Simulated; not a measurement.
**17O NMR of the central transition in AlHO2**

Cell: a refined structure from the COD, its atoms then relaxed with PBE in this cell.

```xyz
16
Lattice="9.4210 0.0000 0.0000 0.0000 2.8450 0.0000 0.0000 0.0000 4.4010" Properties=species:S:1:pos:R:3 pbc="T T T"
Al    8.0738    0.7113    0.2222
Al    1.3472    2.1338    4.1788
Al    6.0577    2.1338    2.4227
Al    3.3633    0.7113    1.9783
H     0.8726    0.7113    1.8162
H     8.5484    2.1338    2.5848
H     3.8379    2.1338    4.0167
H     5.5831    0.7113    0.3843
O     1.8506    0.7113    3.0844
O     7.5704    2.1338    1.3166
O     2.8599    2.1338    0.8839
O     6.5611    0.7113    3.5171
O     0.5215    0.7113    0.8643
O     8.8995    2.1338    3.5367
O     4.1890    2.1338    3.0648
O     5.2320    0.7113    1.3362
```

Sites (sets of like atoms) are named by element and the number of their first atom in this list.

Method: Kohn–Sham DFT, PBE, plane waves and PAW, scalar-relativistic, 420 eV cutoff, Γ-centred 3×7×5 k-points, Fermi–Dirac smearing 0.02 eV.

17O has I = 5/2 and Q = -25.58 mb (Pyykkö 2018); at 11.7 T its Larmor frequency is ν₀ = 67.6 MHz. Only the quadrupole interaction is simulated: positions count from each site's isotropic chemical shift, and J coupling is left out, as are shift anisotropy and dipolar coupling, which fast spinning averages.

The O sites: O9 (atoms 9, 10, 11, 12; 3 Al at 1.86–1.87 Å; also 3 H at 1.60–2.62 Å); O13 (atoms 13, 14, 15, 16; 1 H at 1.01 Å, 3 Al at 1.97–1.98 Å; also 1 Al at 3.05 Å).

Fitted components of the simulated spectrum:

```csv
component,|C_Q| (MHz),η
A,1.79,0.53
B,4.84,0.13
```

Task: Which site most likely gives which component?

Result: By the calculation, A is O9, B is O13. At O9 V_zz stands upright on the plane through its three neighbours (within 5°). At O13 V_zz points along its shortest bond, to H (within 3°). Like point charges on the first shell alone (each adding as 1/d³) would give the same order.

At this cell the principal stresses reach 5 GPa in size with PBE, which can matter for small gradients.

Run time: the run behind this (16 atoms in its input) took 21 s of wall time on one thread of AMD EPYC 7R13 (Zen 3). Command: `dft run input.yaml --threads 1 --pin off --max-ram 2560MiB --backend cpu --events-out ev --progress --plain --runs-dir out`. The host was shared, and the program was a development build.
